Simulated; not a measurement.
Mo2C: competing structures

All numbers below come from DFT PBE, scalar-relativistic, plane waves, PAW. Settings: cutoff 420 eV, Γ-centred meshes no coarser than 0.19 Å⁻¹ for metals and 0.3 Å⁻¹ for insulators (2π included), Gaussian smearing.

These are static lattice energies at zero pressure. Larger cells and other orderings weren't all tried, so the list isn't exhaustive. The k mesh leaves about 4 meV/atom of noise in metals. No run is spin-polarised.

| # | started from | space group | atoms | V (Å³/atom) | ΔE (meV/atom) | gap on mesh (eV) | rattle test |
| --- | --- | --- | --- | --- | --- | --- | --- |
| 1 | database cell | Pbcn (No. 60) | 12 | 12.5 | 0 | 0.00 | - |
| 2 | database cell | P-3m1 (No. 164) | 3 | 12.6 | 69 | 0.00 | - |
| 3 | cadmium chloride type | R-3m (No. 166) | 3 | 12.5 | 69 | 0.00 | - |
| 4 | anatase type | I4_1/amd (No. 141) | 6 | 12.4 | 72 | 0.00 | - |
| 5 | a rattled cell | Pmn2_1 (No. 31) | 6 | 12.2 | 125 | 0.00 | - |
| 6 | sites of a reported TbCd2 cell | P6/mmm (No. 191) | 3 | 13.7 | 2132 | 0.00 | falls lower |
| 7 | beta-cristobalite type | Fd-3m (No. 227) | 6 | 29.7 | 2649 | 0.00 | - |

The lowest structure: Space group Pbcn (No. 60), orthorhombic, a = 4.746 Å, b = 6.059 Å, c = 5.222 Å. Around Mo lie 3 C at 2.10–2.13 Å; C is coordinated by 6 Mo at 2.10–2.13 Å. Its energy against the elements is -0.14 eV/atom. The zero of energy is the lowest elemental structures computed at the same level; no fitted shifts are applied.

Space group Pbcn (No. 60). a = 4.746 Å, b = 6.059 Å, c = 5.222 Å, α = 90.00°, β = 90.00°, γ = 90.00°
| atom | site | symmetry | x | y | z |
| --- | --- | --- | --- | --- | --- |
| Mo | 8d | 1 | 0.2463 | 0.1223 | 0.0796 |
| C | 4c | .2. | 0.0000 | 0.3769 | 0.2500 |

The second: Space group P-3m1 (No. 164), trigonal, a = 3.060 Å, c = 4.659 Å. Mo is coordinated by 3 C at 2.12 Å; C has 6 Mo at 2.12 Å.

Run times: 12 of the runs behind this needed 2.5 s to 5.1 min of wall time each (median 57 s), on 1 to 4 threads of Arm Neoverse V1 or Arm Neoverse V2 (where recorded). Launch command of the longest: `dft run input.yaml --threads 1 --pin off --max-ram 2560MiB --backend cpu --events-out ev --progress --plain --runs-dir out`. Some hosts were shared with other jobs. The program was a development build.
